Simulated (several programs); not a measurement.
CaC2 (C2/m): methods side by side

A 6-atom cell of CaC2 (C2/m) from a materials database, relaxed with r2SCAN in the unnamed code, was computed with several methods. It is monoclinic, C2/m (No. 12); conventional cell a = 7.167 Å, b = 3.825 Å, c = 7.397 Å, β = 107.0°, 16.16 Å³ an atom. Ca has 9 C at 2.56–2.92 Å; C has 1 C at 1.25 Å and 4 Ca at 2.60–2.78 Å; C has 1 C at 1.25 Å and 5 Ca at 2.56–2.92 Å. Calculated for a static, non-magnetic cell.

Space group C2/m (No. 12). a = 7.167 Å, b = 3.825 Å, c = 7.397 Å, α = 90.00°, β = 107.04°, γ = 90.00°
```json
{"atom": "Ca", "site": "4i", "symmetry": "m", "x": "0.7969", "y": "0.0000", "z": "0.7534"}
{"atom": "C", "site": "4i", "symmetry": "m", "x": "0.5793", "y": "0.5000", "z": "0.5641"}
{"atom": "C", "site": "4i", "symmetry": "m", "x": "0.9519", "y": "0.5000", "z": "0.0582"}
```

Gaps and times are for a single point on this cell; volume and bulk modulus come from each method's own relaxation or energy curve at fixed shape, which is too stiff where a cell has free coordinates or axes. Times are rough, from shared hosts (Arm Neoverse V1; Intel Xeon Platinum 8259CL CPU @ 2.50GHz), and each method has its own mesh and cell size. A double dagger marks a value from a curve with shape and coordinates held. Gaps from k meshes are read at a limited set of points (mesh, symmetry points, PBE's band edges), so each method's own least gap may be somewhat smaller. Minimal bases can be far off for gaps. Times of the plane-wave rungs are withheld (a dash), since they come from other jobs, hosts and meshes; the meshes of hybrids and Hartree-Fock don't converge their gaps to the digits shown. GLLB-SC's gap includes the derivative discontinuity. d marks a direct gap, i an indirect one (no mark: not told apart), a dash a value that wasn't computed or didn't pass its checks.

```
                          method              kind  gap (eV)  own volume (Å³/atom)  bulk modulus (GPa)  atoms computed  processor time
                          PBEsol         semilocal         –                 15.64                   –               6               –
light PBE (260 eV, its own mesh)  light plane-wave    2.23 i                     –                   –               6           1.7 s
                             PBE         semilocal    2.26 i                 16.33                 92‡               6               –
                             LDA         semilocal    2.10 i                 15.01                   –               6               –
                  PBE/SZV (CP2K)       small basis    3.87 i                16.76‡                102‡               6               –
                          r2SCAN         semilocal    2.62 i                 16.16                 98‡               6               –
                 PBE/DZVP (CP2K)       small basis    2.18 i                16.36‡                 96‡               6               –
                  GLLB-SC (GPAW)   model potential      4.57                     –                   –               6               –
                            PBE0            hybrid    4.32 i                     –                   –               6               –
                           HSE06            hybrid    3.59 i                     –                   –               6               –
                         r2SCANh            hybrid    3.39 i                     –                   –               6               –
                        DDH-PBE0            hybrid    4.38 i                     –                   –               6               –
```

Against HSE06 (3.59 eV) the nearest gap at the points sampled is that of r2SCANh (-0.20 eV) and the farthest that of LDA (-1.49 eV). HSE06 is only a yardstick of convenience, and nearness to it can be luck.

Volumes against r2SCAN's: PBEsol -3.2 %, PBE +1.1 %, LDA -7.1 %.
